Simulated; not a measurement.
# LiMg: the effect of functional

The system is LiMg.

```
Mg Li
1.0
     3.41533    0.00000    0.00000
     0.00000    3.41533    0.00000
     0.00000    0.00000    3.41533
Mg Li
1 1
Direct
  0.50000 0.50000 0.50000
  0.00000 0.00000 0.00000
```

The cell comes from a database or a generator and needn't be the stable form of this composition.

Alike in all runs:

- Program: an electronic-structure code
- Task: band structure
- Potentials or basis: built-in PAW
- k mesh: 5 × 5 × 5
- Occupations: fermi-dirac, width 0.05 eV
- Spin: no spin polarisation

One run gave: pressure -1.2 GPa. Which functional did it use?
A. r2SCAN
B. LDA
C. PBEsol

B.

```csv
functional,cutoff,pressure (GPa)
LDA,420 eV (not typed: the program's choice for these potentials),-1.2
PBEsol,420 eV (not typed: the program's choice for these potentials),0.1
r2SCAN,500 eV (not typed: the program's choice for these potentials),0.5
```

Caveats: all runs use coarse meshes; the PAW data sets come from PBE, with cores solved anew for the run's functional, which leaves a small shift of forces and pressure.

Wall times with 2 atoms in the input: PBEsol band structure, 0.9 s; LDA band structure, 1.1 s; r2SCAN band structure, 2.1 s. They ran on 2 threads of Arm Neoverse V1. Each time covers all that its run computed. The hosts were shared with other jobs. The program was a development build.
